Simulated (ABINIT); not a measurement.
A calculation with ABINIT 10.8.3 (patched build) of ZrO2 (ASE script, structure from a POSCAR):

File run.py:

```python
import json, os
import numpy as np
from ase.units import GPa
from ase.calculators.abinit import Abinit, AbinitProfile
from ase.io import read

atoms = read('POSCAR')

profile = AbinitProfile(command='abinit', pp_paths=[os.path.abspath('pseudos')])
params = dict(
    pps='pawxml', xc='PBE',
    ecut=625.8619,
    pawecutdg=1224.5124,
    pawxcdev=0,
    kptopt=1,
    ngkpt=[7, 7, 5],
    nshiftk=1,
    shiftk=[0.0, 0.0, 0.0],
    ixc=11,
    nband=29,
    occopt=3,
    tsmear=0.05,
    nstep=100,
    tolvrs=1e-09,
    prtwf=0,
    prtden=0,
)

atoms.calc = Abinit(profile=profile, directory='run', **params)
energy = atoms.get_potential_energy()
forces = atoms.get_forces()
stress = atoms.get_stress()
print(f'energy {energy:.6f} eV')
print('forces (eV/A)')
print(np.round(forces, 5))
print('stress (GPa, Voigt, tension positive)', np.round(stress / GPa, 4))
json.dump(dict(energy=energy, forces=forces.tolist(), stress=stress.tolist(), cell=atoms.cell.tolist(), frac=atoms.get_scaled_positions(wrap=False).tolist()), open('results.json', 'w'))
```

POSCAR

```
ZrO2
1.0
    3.5961000000      0.0000000000      0.0000000000
    0.0000000000      3.5961000000      0.0000000000
    0.0000000000      0.0000000000      5.1770000000
Zr O
2 4
Direct
    0.5000000000      0.5000000000      0.5000000000
    0.0000000000      0.0000000000      0.0000000000
    0.5000000000      0.0000000000      0.7970000000
    0.5000000000      0.0000000000      0.2970000000
    0.0000000000      0.5000000000      0.7030000000
    0.0000000000      0.5000000000      0.2030000000
```

Potentials or basis: JTH PAW PBE v2.0.

Launch:

```bash
$ python run.py
```

Question: Write the same calculation in another form: native input, structure from a POSCAR.

Answer: As run:

File run.abi:

```
pp_dirpath "./"
pseudos "Zr.GGA_PBE-JTH.xml, O.GGA_PBE-JTH.xml"

structure "poscar:POSCAR"
natom 6

ecut 23.0
pawecutdg 45.0
pawxcdev 0

kptopt 1
ngkpt 7 7 5
nshiftk 1
shiftk 0.0 0.0 0.0

ixc 11

nband 29
occopt 3
tsmear 0.00183747

nstep 100
tolvrs 1.0e-9

iomode 3
prtwf 0
prtden 0
prteig 0
prtebands 0
enunit 2
```

File POSCAR:

```
ZrO2
1.0
    3.5961000000      0.0000000000      0.0000000000
    0.0000000000      3.5961000000      0.0000000000
    0.0000000000      0.0000000000      5.1770000000
Zr O
2 4
Direct
    0.5000000000      0.5000000000      0.5000000000  Zr
    0.0000000000      0.0000000000      0.0000000000  Zr
    0.5000000000      0.0000000000      0.7970000000  O
    0.5000000000      0.0000000000      0.2970000000  O
    0.0000000000      0.5000000000      0.7030000000  O
    0.0000000000      0.5000000000      0.2030000000  O
```

Potentials or basis: JTH PAW PBE v2.0.

Run with:

```sh
$ abinit run.abi > log 2>&1
```

Both were run:

|  | ASE script, structure from a POSCAR | native input, structure from a POSCAR |
| --- | --- | --- |
| Pressure | 4.6 GPa | 4.6 GPa |
| Largest force | 0.052 eV/Å | 0.052 eV/Å |
| Band gap on the k mesh | 4.01 eV, indirect (least direct gap 4.12 eV) | 4.01 eV, indirect (least direct gap 4.12 eV) |
| Valence electrons inside the program's atomic spheres | Zr 8.92, 8.91; O 4.62 | Zr 8.92, 8.91; O 4.62 |

Keys that steer only the numerical path or the files written may differ.

Caveat: an odd mesh through Γ misses points on the zone boundary, where band edges often lie.

Of two timed runs behind this (PBE single point; inputs of 6 atoms), the shorter took 89 s of wall time and the longer 90 s, on one thread of Arm Neoverse V1. The hosts were shared, so the times are rough.
